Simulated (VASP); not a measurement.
# ZnO (P1) in VASP: notebook

Aim: see how the results for ZnO move with the level of theory and the settings. Levels: PBE, PBEsol. Tasks: atomic charges, electron localisation function, single point.

Everything below comes from runs of VASP 6.6.1. Logs are shortened: lines on timing, memory, paths and dates and some standing lists are left out, and cuts for length are marked.

## Step 1: The cell of the first run

The typed cell holds 2 atoms: a = 3.070 Å, b = 3.094 Å, c = 3.027 Å, α = 63.47°, β = 62.23°, γ = 62.29°.

The cell comes from a database or a generator and needn't be the stable form of this composition.

## Step 2: Atomic charges, PBE

Input file INCAR:

```
ALGO = Normal
EDIFF = 1E-7
ENCUT = 520
GGA = PE
ISIF = 2
ISMEAR = 0
LASPH = T
LCHARG = F
LORBIT = 11
LREAL = F
LWAVE = F
NELM = 60
PREC = Accurate
SIGMA = 0.02
```

Input file KPOINTS:

```
k-points
0
Gamma
  10 10 10
```

Input file POSCAR:

```
ZnO
1.0
   -0.0779554800      2.1600576500      2.1802640100
    2.1597757900     -0.1103616900      2.2126702200
    2.1237086700      2.1563967300     -0.0742945600
Zn O
1 1
Direct
    0.9845877400      0.0168589400      0.9781076000
    0.5154122600      0.4831410600      0.5218924000
```

Potentials or basis: VASP PAW PBE potentials, release 64 (Zn, O).

Command:

```sh
$ cat potpaw_PBE.64/Zn/POTCAR potpaw_PBE.64/O/POTCAR > POTCAR
$ mpirun -np 1 vasp_std > vasp.out
```

OUTCAR:

```text
EDIFF = 1E-7
   ENCUT = 520
   GGA = PE
   ISIF = 2
   ISMEAR = 0
   LASPH = T
   LORBIT = 11
   LREAL = F
   NELM = 60
   PREC = Accurate

 ion  position               nearest neighbor table
   1  0.985  0.017  0.978-   2 2.05   2 2.17   2 2.20   2 2.23   2 2.26   2 2.38
   2  0.515  0.483  0.522-   1 2.05   1 2.17   1 2.20   1 2.23   1 2.26   1 2.38

  LATTYP: Found a triclinic cell.
 ALAT       =     5.4356227816
 B/A-ratio  =     0.5797402664
 C/A-ratio  =     0.8149148248
 COS(alpha) =     0.0019115387
 COS(beta)  =     0.3889575424
 COS(gamma) =     0.8771932171

  Lattice vectors:

 A1 = (   2.2796196300,  -2.1637185700,  -4.4348225800)
 A2 = (   2.2016641500,  -0.0036609200,  -2.2545585700)
 A3 = (   0.1140226000,  -4.4268160700,   0.1067007700)

Analysis of symmetry for initial positions (statically):
=====================================================================
 Subroutine PRICEL returns:
 Original cell was already a primitive cell.

 Routine SETGRP: Setting up the symmetry group for a
 triclinic supercell.

 Subroutine GETGRP returns: Found  1 space group operations
 (whereof  1 operations were pure point group operations)
 out of a pool of  2 trial point group operations.

The static configuration has the point symmetry C_1 .

Analysis of symmetry for dynamics (positions and initial velocities):
=====================================================================
 Subroutine PRICEL returns:
 Original cell was already a primitive cell.

 Routine SETGRP: Setting up the symmetry group for a
 triclinic supercell.

 Subroutine GETGRP returns: Found  1 space group operations
 (whereof  1 operations were pure point group operations)
 out of a pool of  2 trial point group operations.

The dynamic configuration has the point symmetry C_1 .

 Subroutine INISYM returns: Found  1 space group operations
 (whereof  1 operations are pure point group operations),
 and found     1 'primitive' translations

----------------------------------------------------------------------------------------

                                     Primitive cell

  volume of cell :      21.5334

  direct lattice vectors                    reciprocal lattice vectors
    -0.077955480  2.160057650  2.180264010    -0.221200420  0.225673982  0.227168545
     2.159775790 -0.110361690  2.212670220     0.225788604 -0.214757328  0.220840075
     2.123708670  2.156396730 -0.074294560     0.233131531  0.226688438 -0.216251891

  length of vectors
     3.070094015  3.093981362  3.027491545     0.389183659  0.381931332  0.390516119

  position of ions in fractional coordinates (direct lattice)
     0.984587740  0.016858940  0.978107600
     0.515412260  0.483141060  0.521892400

  ion indices of the primitive-cell ions
   primitive index   ion index
                 1           1
                 2           2

----------------------------------------------------------------------------------------

 KPOINTS: k-points

Automatic generation of k-mesh.
 Grid dimensions read from file:
 generate k-points for:   10   10   10

 Generating k-lattice:

  Cartesian coordinates                     Fractional coordinates (reciprocal lattice)
    -0.022120042  0.022567398  0.022716855     0.100000000  0.000000000  0.000000000
     0.022578860 -0.021475733  0.022084008     0.000000000  0.100000000 -0.000000000
     0.023313153  0.022668844 -0.021625189     0.000000000 -0.000000000  0.100000000

  Length of vectors
     0.038918366  0.038193133  0.039051612

  Shift w.r.t. Gamma in fractional coordinates (k-lattice)
     0.000000000  0.000000000  0.000000000

 Subroutine IBZKPT returns following result:
 ===========================================

 Found    504 irreducible k-points:

 Following reciprocal coordinates:
            Coordinates               Weight
  0.000000  0.000000  0.000000      1.000000
  0.100000 -0.000000 -0.000000      2.000000
  0.200000 -0.000000 -0.000000      2.000000
  0.300000 -0.000000  0.000000      2.000000
  0.400000 -0.000000  0.000000      2.000000
  0.500000 -0.000000  0.000000      1.000000
[... 16 lines left out ...]
 -0.400000  0.200000  0.000000      2.000000
 -0.300000  0.200000 -0.000000      2.000000
 [... further k-points ...]
   k-points           NKPTS =    504   k-points in BZ     NKDIM =    504   number of bands    NBANDS=     13
   number of dos      NEDOS =    301   number of ions     NIONS =      2
   total plane-waves  NPLWV =  13824
   dimension x,y,z NGX =    24 NGY =   24 NGZ =   24
   dimension x,y,z NGXF=    48 NGYF=   48 NGZF=   48
   ions per type =               1   1
   NGX,Y,Z   is equivalent  to a cutoff of  13.00, 12.90, 13.18 a.u.
   NGXF,Y,Z  is equivalent  to a cutoff of  25.99, 25.79, 26.36 a.u.
 SYSTEM =  unknown system
   PREC   = accura    normal or accurate (medium, high low for compatibility)
   ISTART =      0    job   : 0-new  1-cont  2-samecut
   ICHARG =      2    charge: 1-file 2-atom 10-const
   ISPIN  =      1    spin polarized calculation?
   LNONCOLLINEAR =      F non collinear calculations
   LSORBIT =      F    spin-orbit coupling
   LASPH  =      T    aspherical Exc in radial PAW
   ENCUT  =  520.0 eV  38.22 Ry    6.18 a.u.   5.71  5.75  5.63*2*pi/ulx,y,z
   NELM   =     60;   NELMIN=  2; NELMDL= -5     # of ELM steps
   EDIFF  = 0.1E-06   stopping-criterion for ELM
   LREAL  =      F    real-space projection
   EDIFFG = 0.1E-05   stopping-criterion for IOM
   NSW    =      0    number of steps for IOM
   IBRION =     -1    ionic relax: 0-MD 1-quasi-New 2-CG
   NFREE  =      0    steps in history (QN), initial steepest desc. (CG)
   ISIF   =      2    stress and relaxation
   ISYM   =      2    0-nonsym 1-usesym 2-fastsym
   POTIM  = 0.5000    time-step for ionic-motion
   TEBEG  =    0.0;   TEEND  =   0.0 temperature during run
   PSTRESS=    0.0 pullay stress
   NELECT =      18.0000    total number of electrons
   NUPDOWN=      -1.0000    fix difference up-down
   EMIN   =  10.00;   EMAX   =-10.00  energy-range for DOS
   EFERMI =   0.00;   METHOD = LEGACY
   ISMEAR =     0;   SIGMA  =   0.02  broadening in eV -4-tet -1-fermi 0-gaus
   EFERMI_NEDOS =   21; number of points for ismear=-14 and -15
   IALGO  =     38    algorithm
   IMIX   =      4    mixing-type and parameters
     AMIX     =   0.40;   BMIX     =  1.00
[... 7 lines left out ...]
   AEXX    =    0.0000 exact exchange contribution
   IVDW    =     0    specifies the selected vdW correction
   LEPSILON=     F    determine dielectric tensor
   LRPA    =     F    only Hartree local field effects (RPA)
 non-spin polarized calculation
 Gauss-broadening in eV      SIGMA  =   0.02
  energy-cutoff  :      520.00
  volume of cell :       21.53
 maximum number of plane-waves:       590
   NGX = 11   NGY = 11   NGZ = 11

 number of electron      17.9999997 magnetization

 Free energy of the ion-electron system (eV)
  ---------------------------------------------------
  ext. energy  EPLUGINS =         0.00000000
  ---------------------------------------------------
  free energy    TOTEN  =        -8.55806840 eV

  energy without entropy =       -8.55806840  energy(sigma->0) =       -8.55806840

 E-fermi :   2.0256     XC(G=0): -11.7616

 val. band max:        1.8511439756   @ k =   0.0000   0.5000   0.0000
 cond. band min:       2.2582093256   @ k =   0.0000   0.0000   0.0000
 fundamental gap:      0.4070653499
 Fermi energy:         2.0256459031

 k-point     1 :       0.0000    0.0000    0.0000
  band No.  band energies     occupation
      1     -15.9997      2.00000
      2      -3.0366      2.00000
      3      -3.0023      2.00000
      4      -2.9203      2.00000
      5      -2.8919      2.00000
      6      -2.7497      2.00000
      7       0.6364      2.00000
      8       0.8060      2.00000
      9       1.1316      2.00000
     10       2.2582      0.00000
     11      18.1486      0.00000
     12      18.4723      0.00000
     13      19.2434      0.00000

 k-point     2 :       0.1000   -0.0000   -0.0000
  band No.  band energies     occupation
      1     -15.9101      2.00000
      2      -3.1454      2.00000
      3      -3.0052      2.00000
      4      -2.9332      2.00000
      5      -2.8911      2.00000
      6      -2.7998      2.00000
      7      -0.1281      2.00000
      8       0.8415      2.00000
      9       1.1542      2.00000
     10       3.2477      0.00000
     11      16.1117      0.00000
     12      17.7437      0.00000
     13      18.7794      0.00000

 k-point     3 :       0.2000   -0.0000   -0.0000
  band No.  band energies     occupation
      1     -15.6647      2.00000
      2      -3.4639      2.00000
      3      -3.1706      2.00000
      4      -3.0477      2.00000
      5      -2.8241      2.00000
      6      -2.7946      2.00000
      7      -1.1715      2.00000
      8       1.0992      2.00000
      9       1.3530      2.00000
     10       4.6621      0.00000
     11      13.6306      0.00000
     12      16.4238      0.00000
     13      17.4586      0.00000

 k-point     4 :       0.3000   -0.0000    0.0000
  band No.  band energies     occupation
      1     -15.3355      2.00000
      2      -4.0205      2.00000
      3      -3.4411      2.00000
      4      -3.2676      2.00000
      5      -2.7322      2.00000
      6      -2.7079      2.00000
      7      -1.6810      2.00000
      8       1.3907      2.00000
      9       1.5861      2.00000
     10       5.9230      0.00000
     11      11.6657      0.00000
     12      15.1511      0.00000
     13      16.1840      0.00000

 k-point     5 :       0.4000   -0.0000    0.0000
  band No.  band energies     occupation
      1     -15.0433      2.00000
      2      -4.6144      2.00000
      3      -3.6450      2.00000
      4      -3.4422      2.00000
      5      -2.6552      2.00000
      6      -2.6334      2.00000
      7      -1.7833      2.00000
      8       1.6080      2.00000
      9       1.7644      2.00000
     10       6.8258      0.00000
     11      10.3737      0.00000
     12      14.2903      0.00000
     13      15.3312      0.00000
[... 257 lines left out ...]
 k-point    22 :       0.5000    0.2000   -0.0000
  band No.  band energies     occupation
      1     -14.8900      2.00000
      2      -4.2791      2.00000
      3      -3.6256      2.00000
      4      -3.2474      2.00000
      5      -2.6909      2.00000
      6      -2.5843      2.00000
      7      -1.7711      2.00000
      8       0.3640      2.00000
      9       1.2326      2.00000
     10       8.1368      0.00000
     11       9.5663      0.00000
     12      12.8712      0.00000
     13      15.7568      0.00000

 k-point    23 :      -0.4000    0.2000    0.0000
  band No.  band energies     occupation
      1     -14.8614      2.00000
      2      -4.4104      2.00000
      3      -3.5830      2.00000
      4      -3.3735      2.00000
      5      -2.6363      2.00000
      6      -2.6148      2.00000
      7      -1.7220      2.00000
      8       0.1025      2.00000
      9       1.5398      2.00000
     10       8.7557      0.00000
     11       9.3263      0.00000
     12      12.4922      0.00000
     13      15.5451      0.00000

 k-point    24 :      -0.3000    0.2000   -0.0000
  band No.  band energies     occupation
      1     -15.0098      2.00000
      2      -4.3155      2.00000
      3      -3.4840      2.00000
      4      -3.3745      2.00000
      5      -2.6986      2.00000
      6      -2.6026      2.00000
      7      -1.5787      2.00000
      8      -0.0425      2.00000
      9       1.7602      2.00000
     10       7.8942      0.00000
     11      10.7721      0.00000
     12      12.2842      0.00000
     13      15.7301      0.00000

 [... further k-points ...]

------------------------ aborting loop because EDIFF is reached ----------------------------------------

  FORCE on cell =-STRESS in cart. coord.  units (eV):
  Direction    XX          YY          ZZ          XY          YZ          ZX
  --------------------------------------------------------------------------------------
  -------------------------------------------------------------------------------------
  Total       -1.0174129     -0.3309216     -1.1277868      0.5334843      0.4641929      0.1630554
  in kB      -75.6999081    -24.6219960    -83.9122002     39.6935369     34.5379508     12.1320262
  external PRESSURE =     -61.4113681 kB  Pullay stress =       0.0000000 kB

 VOLUME and BASIS-vectors are now :
 -----------------------------------------------------------------------------
  energy-cutoff  :      520.00
  volume of cell :       21.53
      direct lattice vectors                 reciprocal lattice vectors
    -0.077955480  2.160057650  2.180264010    -0.221200420  0.225673982  0.227168545
     2.159775790 -0.110361690  2.212670220     0.225788604 -0.214757328  0.220840075
     2.123708670  2.156396730 -0.074294560     0.233131531  0.226688438 -0.216251891

 POSITION                                       TOTAL-FORCE (eV/Angst)
 -----------------------------------------------------------------------------------
      2.03687      4.23409      2.11130         0.012690      0.272020     -0.006501
      2.11164      2.18541      2.15399        -0.012690     -0.272020      0.006501
 -----------------------------------------------------------------------------------
    total drift:                               -0.000485      0.000514      0.000533

  FREE ENERGIE OF THE ION-ELECTRON SYSTEM (eV)
  ---------------------------------------------------
  free  energy   TOTEN  =        -8.5580683986 eV

  energy  without entropy=       -8.5580683986  energy(sigma->0) =       -8.55806840

 total charge

# of ion       s       p       d       tot
------------------------------------------
    1        0.392   0.347   9.881  10.621
    2        1.565   3.385   0.000   4.950
--------------------------------------------------
tot          1.957   3.732   9.881  15.571
```

Run time: 2.3 min. Hardware: 1 thread of Intel Xeon Platinum 8488C (Sapphire Rapids), shared host; peak memory 0.26 GiB.

Results:

```
Free energy                                           : -8.5581 eV
Pressure                                              : -6.1 GPa
Largest force                                         : 0.272 eV/Å
Band gap on the k mesh                                : 0.41 eV, indirect (least direct gap 1.13 eV)
Valence electrons inside the program's atomic spheres : Zn 10.62; O 4.95
```

Forces on the atoms (eV/Å):
```
Zn   0.013  0.272 -0.007
O   -0.013 -0.272  0.007
```

Stress tensor (GPa, compression positive):
```
-7.57  3.97  1.21
 3.97 -2.46  3.45
 1.21  3.45 -8.39
```

## Step 3: Electron localisation function, PBE

Input file INCAR:

```
PREC = Accurate
ENCUT = 520
EDIFF = 1E-6
ISMEAR = 0
SIGMA = 0.02
LREAL = False
LASPH = True
NELM = 60
ALGO = Normal
ISIF = 2
LWAVE = False
LCHARG = True
GGA = PE
LELF = True
```

Input file KPOINTS:

```
Automatic mesh
0
Gamma
  10 10 10
```

POSCAR is that of step 2.

Potentials or basis: VASP PAW PBE potentials, release 64 (Zn, O).

Command:

```sh
$ cat potpaw_PBE.64/Zn/POTCAR potpaw_PBE.64/O/POTCAR > POTCAR
$ mpirun -np 1 vasp_std > vasp.out
```

It took 60 s on 1 thread of Intel Xeon Platinum 8488C (Sapphire Rapids), shared host; peak memory 0.26 GiB.

The run converged. Its results:

```
Free energy            : -8.5581 eV
Pressure               : -6.2 GPa
Largest force          : 0.273 eV/Å
Band gap on the k mesh : 0.41 eV, indirect (least direct gap 1.13 eV)
```

Forces on the atoms (eV/Å):
```
Zn   0.013  0.272 -0.007
O   -0.013 -0.272  0.007
```

Stress tensor (GPa, compression positive):
```
-7.65  3.97  1.21
 3.97 -2.54  3.45
 1.21  3.45 -8.47
```

Levels at points of the mesh, in eV from the valence-band top:
```csv
k point,band 6,band 7,band 8,band 9,band 10,band 11,band 12,band 13
"(0.00, 0.00, 0.00)",-4.60,-1.21,-1.05,-0.72,0.41,16.30,16.62,17.39
"(0.50, 0.00, 0.00)",-4.46,-3.64,-0.16,-0.02,5.32,8.05,12.14,13.18
"(0.00, 0.50, 0.00)",-4.47,-3.71,-0.09,0.00,5.53,7.85,12.57,13.39
"(0.50, 0.50, 0.00)",-4.35,-4.17,-2.49,-1.90,3.73,9.85,11.00,14.35
"(0.00, 0.00, 0.50)",-4.44,-3.60,-0.10,-0.04,5.32,8.08,12.40,12.66
"(0.50, 0.00, 0.50)",-4.34,-4.15,-2.50,-2.19,3.78,10.05,11.09,14.19
"(0.00, 0.50, 0.50)",-4.34,-4.13,-2.54,-2.01,3.74,10.15,10.71,14.15
"(0.50, 0.50, 0.50)",-4.41,-3.43,-0.22,-0.10,4.96,8.57,11.47,11.83
```

## Step 4: Single point, PBEsol

Input file run.py:

```python
from ase.calculators.vasp import Vasp
from ase.dft.bandgap import bandgap
from ase.io import read

atoms = read('ZnO.cif')
calc = Vasp(
    directory='calc',
    xc='pbesol',
    pp='PBE',
    setups={'base': 'minimal', 'O': '_s'},
    prec='Accurate',
    encut=400,
    ediff=1e-06,
    ismear=-1,
    sigma=0.1,
    lreal=False,
    lasph=True,
    nelm=80,
    algo='Normal',
    isif=2,
    lwave=False,
    lcharg=False,
    kpts=[10, 10, 10],
    gamma=True,
)
atoms.calc = calc

print('energy (eV):', atoms.get_potential_energy())
print('free energy (eV):', atoms.get_potential_energy(force_consistent=True))
print('forces (eV/A):')
print(atoms.get_forces())
print('stress (eV/A^3, Voigt):', atoms.get_stress())
print('Fermi level (eV):', calc.get_fermi_level())
gap, top, bottom = bandgap(calc)
print('band gap (eV):', gap, 'from (spin, k, band)', top, 'to', bottom)
```

Input file ZnO.cif:

```cif
data_ZnO
_cell_length_a 3.07009402
_cell_length_b 3.09398136
_cell_length_c 3.02749154
_cell_angle_alpha 63.46701266
_cell_angle_beta 62.23143480
_cell_angle_gamma 62.28635133
_space_group_name_H-M_alt 'P1'
_space_group_name_Hall 'P 1'
_space_group_IT_number 1
loop_
_space_group_symop_operation_xyz
'x,y,z'
loop_
_atom_site_label
_atom_site_type_symbol
_atom_site_symmetry_multiplicity
_atom_site_Wyckoff_symbol
_atom_site_fract_x
_atom_site_fract_y
_atom_site_fract_z
_atom_site_occupancy
Zn1 Zn 1 a 0.9845877400 0.0168589400 0.9781076000 1
O1 O 1 a 0.5154122600 0.4831410600 0.5218924000 1
```

Potentials or basis: VASP PAW PBE potentials, release 64 (Zn, O_s).

Command:

```sh
$ python run.py
```

It took 30 s on 1 thread of Intel Xeon 6975P-C (Granite Rapids), shared host; peak memory 0.21 GiB.

It converged, with:

| Quantity | Value |
| --- | --- |
| Free energy | -9.3400 eV |
| Pressure | -13.5 GPa |
| Largest force | 0.222 eV/Å |
| Band gap on the k mesh | 0.33 eV, indirect (least direct gap 1.06 eV) |

Forces in eV/Å, atoms in the order of the input:
```
Zn   0.155 -0.082  0.135
O   -0.155  0.082 -0.135
```

Stress tensor (GPa, compression positive):
```
 -9.48   1.42   4.54
  1.42 -17.33   1.24
  4.54   1.24 -13.76
```

Levels at points of the mesh, in eV from the valence-band top:
```tsv
k point	band 6	band 7	band 8	band 9	band 10	band 11	band 12	band 13
(0.00, 0.00, 0.00)	-4.58	-1.24	-1.06	-0.73	0.33	16.15	16.49	17.23
(0.50, 0.00, 0.00)	-4.43	-3.63	-0.17	-0.02	5.17	8.00	12.00	13.06
(0.00, 0.50, 0.00)	-4.44	-3.70	-0.09	0.00	5.38	7.80	12.45	13.26
(0.50, 0.50, 0.00)	-4.32	-4.14	-2.54	-1.93	3.63	9.73	10.84	14.22
(0.00, 0.00, 0.50)	-4.42	-3.60	-0.10	-0.04	5.18	8.03	12.27	12.54
(0.50, 0.00, 0.50)	-4.32	-4.12	-2.55	-2.22	3.68	9.94	10.92	14.06
(0.00, 0.50, 0.50)	-4.32	-4.10	-2.58	-2.04	3.64	10.04	10.54	14.02
(0.50, 0.50, 0.50)	-4.39	-3.43	-0.22	-0.10	4.82	8.52	11.34	11.70
```

Caveat: the PAW data sets were made with another functional, which shifts forces and pressure a little. A k mesh can miss the band edges.

## Step 5: The runs side by side

```csv
task,level,potentials or basis,cutoff (eV),smearing,further INCAR settings,gap on the mesh (eV),pressure (GPa),largest force (eV/Å)
atomic charges,PBE,"VASP PAW PBE potentials, release 64 (Zn, O)",520,gaussian 0.02 eV,ALGO = Normal; EDIFF = 1e-07,0.41,-6.1,0.27
electron localisation function,PBE,"VASP PAW PBE potentials, release 64 (Zn, O)",520,gaussian 0.02 eV,ALGO = Normal; EDIFF = 1e-06,0.41,-6.2,0.27
single point,PBEsol,"VASP PAW PBE potentials, release 64 (Zn, O_s)",400,fermi-dirac 0.1 eV,ALGO = Normal; EDIFF = 1.00e-06,0.33,-13.5,0.22
```

Alike in all rows: no spin polarisation; cell all atoms moved at random, sigma 0.1 Å a component, cell strained at random, sigma 0.03; k mesh 10 × 10 × 10.

Caveats: the PAW data sets were made with another functional, which shifts forces and pressure a little (some runs).

Absolute energies hang on the potentials; compare differences alone.
